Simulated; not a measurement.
# SrFeO3 (Pm-3m): notebook

The runs below take SrFeO3 through single point, with PBEsol.

All numbers are computed with an electronic-structure code; they aren't measurements. Logs are shortened: lines on timing, memory, paths and dates and some standing lists are left out, and cuts for length are marked.

### 1 The structure

It takes space group Pm-3m (No. 221, cubic). The conventional cell has a = 3.829 Å, b = 3.829 Å, c = 3.829 Å, α = 90.00°, β = 90.00°, γ = 90.00°. Sr (site symmetry m-3m) has 12 O at 2.71 Å as nearest neighbours. Around Fe (site symmetry m-3m) lie 6 O at 1.91 Å. Around O (site symmetry 4/mmm) lie 2 Fe at 1.91 Å.

The cell is a database's computed one.

### 2 Single point, PBEsol, collinear spin, ferromagnetic start

File input.yaml:

```yaml
crystal:
  lattice:
    - [3.8288137933, 0.0, 0.0]
    - [0.0, 3.8288137933, 0.0]
    - [0.0, 0.0, 3.8288137933]
  atoms:
    - { symbol: Sr, position: [0.0, 0.0, 0.0] }
    - { symbol: Fe, position: [0.5, 0.5, 0.5], spin: 4.5 }
    - { symbol: O, position: [0.5, 0.5, 0.0] }
    - { symbol: O, position: [0.5, 0.0, 0.5] }
    - { symbol: O, position: [0.0, 0.5, 0.5] }
hamiltonian:
  xc: pbesol
  pseudopotentials: { kind: paw }
magnetization:
  spin_polarized: true
kpoints:
  mp_grid: { grid: [5, 5, 5] }
scf:
  occupations: { method: fermi_dirac, width: 0.05 }
output:
  forces: true
  stress: true
  eigenvalues: true
```

Potentials or basis: built-in PAW.

Started as:

```bash
$ dft run input.yaml --threads 2 --pin off --max-ram 5632MiB --backend cpu --events-out ev --progress --plain --runs-dir out
```

The program printed:

```text
Warning: where an SCF of this run starts from atoms to list the orders of its open shells, Fe (site 1, from 0) starts with 4.00 μB on its 3d shell, in the place of the 4.50 μB that the deck gives it: its open shells can hold no more by Hund's first rule. To start from spheres of the given moment, type scf.initial_density.shell_occupations: []
Warning: RAYON_NUM_THREADS=2 ignored (pool sized by the plan → 2); use --threads N
Engine: dft, aarch64-unknown-linux-gnu
Pseudopotentials: kind: paw
Pseudopotential: Sr, paw, valence charge 10, recommended cutoff 420 eV (normal), Sr.paw
Pseudopotential: Fe, paw, valence charge 16, recommended cutoff 420 eV (normal), Fe.paw
Pseudopotential: O, paw, valence charge 6, recommended cutoff 420 eV (normal), O.paw
Functional definition: PBEsol
  exchange = pbesol_x
  correlation = pbesol_c
Crystal: 5 atoms, lattice volume = 56.130 Å³
Basis set: ecut = 420 eV, 1045 PW (Γ), exchange–correlation on 54×54×54 points (8 copies of the dense FFT grid, shifted against one another)
Bands: 30, of which v1, the nominal top of the filled ones, is band 22 counted from 1 (21 counted from 0)
Symmetry: 48 space group operations
Space group: Pm-3m (ITA 221), of the structure as read, at distance tolerance 3.8e-5 Å
Magnetic group: BNS 221.92 (UNI 1594), of the structure as read, at distance tolerance 3.8e-5 Å
k-points: 10 of 125
Non-local potential: Sr, projectors of the file, l = 0: 3, l = 1: 2, l = 2: 2
Non-local potential: Fe, projectors of the file, l = 0: 3, l = 1: 2, l = 2: 3, l = 3: 1
Non-local potential: O, projectors of the file, l = 0: 2, l = 1: 2, l = 2: 1
PAW form: soft (Blöchl's): semilocal exchange-correlation on the pseudo side does not see the compensation charge
PAW frozen core: Sr, regenerated for the run's functional, and the local potential with it (the file was generated under x = pbe(κ = 0.804, μ = 0.2195149727645171), c = pbe(β = 0.06672455060314922))
PAW frozen core: Fe, regenerated for the run's functional, and the local potential with it (the file was generated under x = pbe(κ = 0.804, μ = 0.2195149727645171), c = pbe(β = 0.06672455060314922))
PAW frozen core: O, regenerated for the run's functional, and the local potential with it (the file was generated under x = pbe(κ = 0.804, μ = 0.2195149727645171), c = pbe(β = 0.06672455060314922))
PAW one-centre angular grid: Sr, 110 points (default); XC on 64 Gauss nodes
PAW one-centre angular grid: Fe, 590 points (default); XC on 64 Gauss nodes
PAW one-centre angular grid: O, 110 points (default); XC on 64 Gauss nodes
Initial density: superposition of atomic densities (chi_scale 0.1, normalization cell, long waves kept (reshape's long-wave potential 0.00 eV rms))
Starting moments: Σ|m| = 4.5 μB on 1 of 5 sites
Initial wavefunctions: pseudopotential atomic-orbital guess
Functional: x = pbesol(κ = 0.804, μ = 0.12345679012345678), c = pbesol(β = 0.046)
SCF iter   1: F=—  HF=-9627.137016 eV  |F-HF|=—  |Δ(HF+E_count)|=         —  Δρ=5.75e-2 (↑5.75e-2 ↓4.59e-2)  dr2=2.26e0  dr2_m=7.58e-1  M=3.142 μB ∫|m|=3.288 μB  β_m=0.30  ethr=3.10e-3  ⟨swp⟩=6.8  Hψ=2909  notcnv=0
Mixer restart at iter 1: flushing history
preconditioner: auto → Kerker (q_TF=auto, 2.620 Å⁻¹)  [metal: Δε(μ)=0.033 eV  Ē_g=13.018 eV  σ=0.050 eV  W_gap=0.16  n_scr=18 (ndim 8)  ℏωp=28.9 eV  f_vac=0.000  D(μ)=3.03/eV (n_scr^D=26)]
spin=Collinear: Kerker preconditioning applied to the charge; magnetization (m = ρ↑ − ρ↓) channel mixes plain (no charge-response kernel on spin).
SCF iter   2: F=—  HF=-9626.695882 eV  |F-HF|=—  |Δ(HF+E_count)|=   4.41e-1  Δρ=4.01e-2 (↑4.01e-2 ↓3.07e-2)  dr2=1.22e0  dr2_m=3.70e-1  M=3.170 μB ∫|m|=3.310 μB  β_m=0.64  ethr=3.10e-3  ⟨swp⟩=2.0  Hψ=873  notcnv=0  defer=29
SCF iter   3: F=—  HF=-9626.348977 eV  |F-HF|=—  |Δ(HF+E_count)|=   3.47e-1  Δρ=1.29e-2 (↑6.83e-3 ↓1.29e-2)  dr2=1.22e-1  dr2_m=3.19e-2  M=3.128 μB ∫|m|=3.264 μB  β_m=0.70  ethr=2.78e-3  ⟨swp⟩=2.9  Hψ=1114  notcnv=0  defer=29
SCF iter   4: F=—  HF=-9626.368587 eV  |F-HF|=—  |Δ(HF+E_count)|=         —  Δρ=6.40e-3 (↑6.40e-3 ↓3.40e-3)  dr2=1.77e-2  dr2_m=7.43e-3  M=3.111 μB ∫|m|=3.237 μB  β_m=0.70  ethr=2.77e-4  ⟨swp⟩=3.0  Hψ=1374  notcnv=0  defer=29
Mixer restart at iter 4: flushing history
SCF iter   5: F=—  HF=-9626.365770 eV  |F-HF|=—  |Δ(HF+E_count)|=   2.82e-3  Δρ=5.28e-3 (↑2.08e-3 ↓5.28e-3)  dr2=2.47e-2  dr2_m=1.86e-3  M=3.107 μB ∫|m|=3.232 μB  β_m=0.72  ethr=4.03e-5  ⟨swp⟩=2.0  Hψ=1179  notcnv=0  defer=29
SCF iter   6: F=—  HF=-9626.368552 eV  |F-HF|=—  |Δ(HF+E_count)|=   2.78e-3  Δρ=2.48e-3 (↑2.48e-3 ↓1.41e-3)  dr2=2.98e-3  dr2_m=1.09e-3  M=3.102 μB ∫|m|=3.226 μB  β_m=0.81  ethr=4.03e-5  ⟨swp⟩=2.0  Hψ=1189  notcnv=0  defer=29
SCF iter   7: F=—  HF=-9626.367475 eV  |F-HF|=—  |Δ(HF+E_count)|=   1.08e-3  Δρ=1.42e-3 (↑1.42e-3 ↓7.50e-4)  dr2=1.67e-3  dr2_m=8.09e-5  M=3.101 μB ∫|m|=3.224 μB  β_m=0.87  ethr=6.77e-6  ⟨swp⟩=2.1  Hψ=932  notcnv=0  defer=29
SCF iter   8: F=—  HF=-9626.367336 eV  |F-HF|=—  |Δ(HF+E_count)|=   1.39e-4  Δρ=6.21e-4 (↑6.15e-4 ↓6.21e-4)  dr2=6.78e-4  dr2_m=2.46e-6  M=3.101 μB ∫|m|=3.223 μB  β_m=0.94  ethr=3.79e-6  ⟨swp⟩=1.5  Hψ=759  notcnv=0  defer=29
SCF iter   9: F=—  HF=-9626.367287 eV  |F-HF|=—  |Δ(HF+E_count)|=   4.91e-5  Δρ=1.38e-4 (↑1.30e-4 ↓1.38e-4)  dr2=4.21e-5  dr2_m=6.08e-8  M=3.101 μB ∫|m|=3.224 μB  β_m=0.97  ethr=1.54e-6  ⟨swp⟩=2.2  Hψ=885  notcnv=0  defer=29
SCF iter  10: F=—  HF=-9626.367575 eV  |F-HF|=—  |Δ(HF+E_count)|=   2.89e-4  Δρ=2.15e-5 (↑1.75e-5 ↓2.15e-5)  dr2=7.20e-7  dr2_m=2.52e-8  M=3.101 μB ∫|m|=3.224 μB  β_m=0.98  ethr=9.58e-8  ⟨swp⟩=2.3  Hψ=975  notcnv=0  defer=29
SCF iter  11: F=—  HF=-9626.367575 eV  |F-HF|=—  |Δ(HF+E_count)|=   7.10e-9  Δρ=1.04e-5 (↑3.65e-6 ↓1.04e-5)  dr2=1.26e-7  dr2_m=6.29e-9  M=3.101 μB ∫|m|=3.223 μB  β_m=0.99  ethr=1.64e-9  ⟨swp⟩=2.0  Hψ=950  notcnv=0  defer=29
SCF iter  12: F=—  HF=-9626.367575 eV  |F-HF|=—  |Δ(HF+E_count)|=   6.23e-9  Δρ=1.32e-6 (↑1.32e-6 ↓7.87e-7)  dr2=2.26e-9  dr2_m=6.92e-11  M=3.101 μB ∫|m|=3.223 μB  β_m=1.00  ethr=2.87e-10  ⟨swp⟩=2.0  Hψ=752  notcnv=0  defer=29
SCF iter  13: F=-9626.367575 eV  HF=-9626.367575 eV  |F-HF|=1.33e-10  |Δ(HF+E_count)|=  3.64e-12  Δρ=5.97e-7 (↑1.98e-7 ↓5.97e-7)  dr2=2.52e-10  dr2_m=2.94e-11  M=3.101 μB ∫|m|=3.223 μB  ethr=5.14e-12  ⟨swp⟩=8.7  Hψ=2184  notcnv=0
SCF 1 converged in 13 iterations: F = -9626.367575 eV  dr2 = 2.52e-10
the search or the solves at the SCF's close seem to have found levels that the self-consistency loop had missed (the run counts 1). By its estimate they hold under 1e-12 electrons; where the run keeps them, the occupations were computed again with them
SCF converged after 13 iterations
Magnetization: 3.1010 μB (23.5505 up, 20.4495 down)
Absolute magnetization: 3.2351 μB (∫|ρ↑−ρ↓|, with the PAW one-centre terms)
Spin contamination: 0.0554 ħ² per cell (⟨S²⟩ above its minimum at these occupations)
Per-site moments (μB) at R_I (Å): [(0.01044865604130544, 1.116794331321495), (2.440627407857599, 0.789692844868125), (0.11896833643828042, 0.789692844868125), (0.11896833643828068, 0.789692844868125), (0.11896833643828102, 0.789692844868125)]
Free energy (F): -9626.367575 eV
Harris-Foulkes:  -9626.367575 eV  (|F-HF|=1.33e-10)
Internal energy: -9626.347069 eV  (E = F + TS)
E sigma→0 (E₀):  -9626.357322 eV
Entropy (-TS):   -0.020506 eV (-4.101 meV/atom)
Fermi energy:    11.068855 eV
--- Per-component energies (eV) ---
  E_band       = -354.776566
  E_kinetic    = 1112.203046
  E_local      = -4343.916957  (includes V_loc(G=0)·N_el)
  E_nonlocal   = 565.640574
  E_hartree    = 1670.370359
  E_xc         = -507.287425
  E_vxc        = -593.458700  (∫ρ·V_xc dr)
  E_paw        = -4430.776724  (= ΣΔE_a)
  E_vpaw       = -435.993413  (= ΣTr[D̂ρ^β])
  E_aug_tail   = 0.008526  (compensation charges beyond the density's cutoff)
  E_ewald      = -3693.007883
  E_core_change = 0.419413  (= ΣΔE_core)
  E_smearing   = -0.020506  (= −TS)
  E_closure    = -0.000000  (closes the sum)
  Σ components = -9626.367575   (vs F -9626.367575, Δ=0.00e0)
--- Forces (eV/Å), atoms counted from 1 ---
  atom   1  Sr    -0.00000000     0.00000000     0.00000000
  atom   2  Fe     0.00000000     0.00000000     0.00000000
  atom   3  O      0.00000000     0.00000000     0.00000000
  atom   4  O      0.00000000    -0.00000000     0.00000000
  atom   5  O      0.00000000    -0.00000000     0.00000000
  max |Σ_I F_I| component: 7.38e-29 eV/Å
--- Stress (GPa, compression-positive) ---
       -7.059493       0.000000       0.000000
        0.000000      -7.059493       0.000000
        0.000000       0.000000      -7.059493
  P = ⅓ Tr σ = -7.0595 GPa (-70.595 kbar)
--- Band table (eV; the first three rows and the last of 20) ---
  k-point 0 ↑: bands = ["-78.7522", "-44.8739", "-44.8739", "-44.8739", "-21.9363", "-7.8877", "-6.3499", "-6.3499", "-3.9842", "-3.9842", "-3.9842", "6.2319", "6.2319", "6.2319", "7.4568", "7.4568", "7.4568", "8.8666", "8.8666", "8.8666", "8.9083", "8.9083", "9.6358", "9.6358", "9.6358", "15.8441", "15.8441", "16.8527", "18.6189", "18.6189"]
  k-point 1 ↑: bands = ["-78.7522", "-44.8746", "-44.8738", "-44.8738", "-21.9248", "-7.8753", "-6.4757", "-6.3342", "-3.9576", "-3.9576", "-3.7549", "5.4166", "6.1995", "6.1995", "7.0594", "7.0594", "7.4666", "8.2677", "8.5383", "8.9147", "9.0775", "9.0775", "9.7190", "9.7190", "10.5728", "16.5118", "16.5221", "17.7653", "18.6719", "19.1479"]
  k-point 2 ↑: bands = ["-78.7522", "-44.8756", "-44.8737", "-44.8737", "-21.9059", "-7.9125", "-6.5453", "-6.3084", "-3.9139", "-3.9139", "-3.4562", "4.4485", "6.2142", "6.2142", "6.5170", "6.5170", "7.4826", "7.5986", "8.0928", "8.9162", "9.1175", "9.1175", "10.0141", "10.0141", "11.4364", "17.6354", "17.8171", "18.7640", "19.9359", "20.0661"]
  k-point 9 ↓: bands = ["-75.6539", "-41.8578", "-41.8577", "-41.8577", "-21.8471", "-6.5975", "-6.3043", "-6.3043", "-4.1897", "-4.1897", "-4.0046", "4.1939", "5.6128", "5.6128", "6.3443", "6.5578", "6.5578", "10.1128", "10.1128", "10.2904", "12.0632", "12.0963", "12.0963", "14.8982", "14.8982", "17.9659", "18.0728", "18.0728", "20.2805", "20.2805"]
```

Wall time 2.5 s (2 threads of Arm Neoverse V1, shared host); peak memory 0.33 GiB.

Results:

| Property | Result |
| --- | --- |
| Free energy | -9626.3676 eV |
| Pressure | -7.1 GPa |
| Band gap on the k mesh | none (metal or under the smearing width) |
| Net moment | 3.10 μB per cell |
| Absolute moment | 3.24 μB per cell |
| Site moments | Sr +0.01; Fe +2.44; O +0.12 μB |

Caveat: the pressure holds a Pulay correction of +0.7 GPa for the finite cutoff; a cell with one magnetic atom can't hold antiferromagnetic order, which such compounds often take; semilocal functionals often make such compounds metallic where correlation or magnetic order opens a gap, which also shifts bond lengths; the PAW data sets come from PBE, with cores solved anew for the run's functional, which leaves a small shift of forces and pressure.

### 3 Single point, PBEsol, collinear spin, ferromagnetic start

input.yaml is that of step 2.

Potentials or basis: built-in PAW.

Started as:

```bash
$ dft run input.yaml --threads 2 --pin off --max-ram 5632MiB --backend cpu --events-out ev --progress --plain --runs-dir out
```

It took 2.5 s on 2 threads of Arm Neoverse V1, shared host; peak memory 0.33 GiB.

It converged, with:

```yaml
Free_energy: -9626.3676 eV
Pressure: -7.1 GPa
Band_gap_on_the_k_mesh: none (metal or under the smearing width)
Net_moment: 3.10 μB per cell
Absolute_moment: 3.24 μB per cell
Site_moments: Sr +0.01; Fe +2.44; O +0.12 μB
```

Levels at points of the mesh, in eV from the Fermi level:
Spin up:
```csv
k point,band 21,band 22,band 23,band 24,band 25,band 26,band 27,band 28
"(0.00, 0.00, 0.00)",-2.16,-2.16,-1.43,-1.43,-1.43,4.78,4.78,5.78
```
Spin down:
```csv
k point,band 18,band 19,band 20,band 21,band 22,band 23
"(0.00, 0.00, 0.00)",-1.23,-1.23,-1.23,-0.89,-0.89,-0.89
```

Caveat: the pressure holds a Pulay correction of +0.7 GPa for the finite cutoff; a cell with one magnetic atom can't hold antiferromagnetic order, which such compounds often take; semilocal functionals often make such compounds metallic where correlation or magnetic order opens a gap, which also shifts bond lengths; the PAW data sets come from PBE, with cores solved anew for the run's functional, which leaves a small shift of forces and pressure. With open d or f shells a metallic result of PBEsol can be an artefact of self-interaction; +U or a hybrid may open a gap.
